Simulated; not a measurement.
# Band structure of Zr₂Cu

```
Zr Cu
1.0
    -1.61020    1.61020    5.59160
     1.61020   -1.61020    5.59160
     1.61020    1.61020   -5.59160
Zr Cu
2 1
Direct
  0.34000 0.34000 0.00000
  0.66000 0.66000 0.00000
  0.00000 0.00000 0.00000
```

Atoms are numbered in the order listed.

The geometry is COD entry 1524981, unchecked; take it as a test cell.

Spin polarisation is left out, and whether a magnetic state lies lower isn't shown here.

These are results of DFT, PBE, all-electron LAPW, scalar-relativistic, not measurements.

The runs use a Γ-centred 14×14×14 k mesh, Fermi–Dirac smearing of 0.05 eV, basis error target 1 meV/atom, no spin polarisation.

Points in fractions of the reciprocal vectors of this cell: Γ (0, 0, 0), X (0, 0, 0.5), P (0.25, 0.25, 0.25), N (0, 0.5, 0), M (0.5, 0.5, -0.5), S (0.271, 0.729, -0.271), S0 (-0.271, 0.271, 0.271). The path joins them by straight lines in the order Γ–X–P–N–Γ–M–S–S0–Γ; legs that retrace an earlier one aren't tabulated. Energies are in eV from the Fermi level.

Question: Metal or insulator at this level of theory?

Answer: No gap opens: metallic or semimetallic.

Question: Tabulate bands 35 to 40, counted from the lowest band of the run, along the path.

Answer: 
```tsv
k (1/Å)	point	band 35	band 36	band 37	band 38	band 39	band 40
0.00	Γ	-2.90	-2.02	-0.50	0.46	1.69	1.69
0.34		-2.53	-1.60	-0.79	0.47	1.12	1.44
0.69		-1.54	-1.20	-0.92	0.19	0.75	0.84
1.03		-2.03	-1.30	-0.82	-0.50	0.46	1.91
1.38	X	-2.27	-1.98	-0.94	-0.87	1.61	1.75
1.45		-2.25	-1.98	-1.20	-0.58	1.49	1.80
1.52		-2.17	-1.98	-1.46	-0.24	1.21	1.92
1.59		-2.05	-1.98	-1.69	0.12	0.86	2.08
1.66	P	-1.98	-1.89	-1.89	0.49	0.49	2.17
1.90		-2.23	-1.61	-1.55	-0.17	0.46	2.16
2.15		-2.15	-1.27	-1.17	-0.87	0.38	1.48
2.39		-2.24	-1.19	-1.06	0.10	0.37	0.80
2.64	N	-2.22	-1.24	-0.78	0.65	0.78	0.83
2.89		-2.02	-1.57	-0.44	0.42	0.74	1.02
3.14		-2.31	-1.31	-1.02	0.66	0.92	1.25
3.40		-2.81	-1.78	-0.71	0.53	1.27	1.58
3.65	Γ	-2.90	-2.02	-0.50	0.46	1.69	1.69
3.79		-2.90	-1.97	-0.64	0.44	1.52	1.52
3.93		-2.89	-1.84	-0.88	0.38	1.25	1.25
4.07		-2.89	-1.71	-1.03	0.32	1.05	1.05
4.21	M	-2.89	-1.66	-1.08	0.29	0.98	0.98
4.44		-2.94	-1.57	-1.02	0.45	0.88	1.10
4.66		-2.69	-1.32	-0.81	0.56	0.62	1.31
4.88		-1.99	-1.11	-0.73	0.23	0.25	1.20
5.11	S	-1.87	-1.57	-0.45	0.12	0.57	0.90
5.25		-2.12	-1.38	-0.62	0.43	0.64	0.86
5.40		-2.22	-1.24	-0.78	0.65	0.78	0.83
5.55		-2.12	-1.38	-0.62	0.43	0.64	0.86
5.69	S0	-1.87	-1.57	-0.45	0.12	0.57	0.90
5.96		-2.10	-1.71	-0.19	0.24	0.86	0.93
6.22		-2.12	-1.46	-1.01	0.80	0.87	1.17
6.48		-2.75	-1.75	-0.73	0.56	1.22	1.61
6.75	Γ	-2.90	-2.02	-0.50	0.46	1.69	1.69
```

Timing: the run behind this (3 atoms in its input) needed 3.5 min (wall time) on one thread (processor not recorded). The command was `dft run input.yaml --threads 1 --pin off --max-ram 3072MiB --backend cpu --events-out ev --progress --plain --runs-dir out`. The program was a development build.
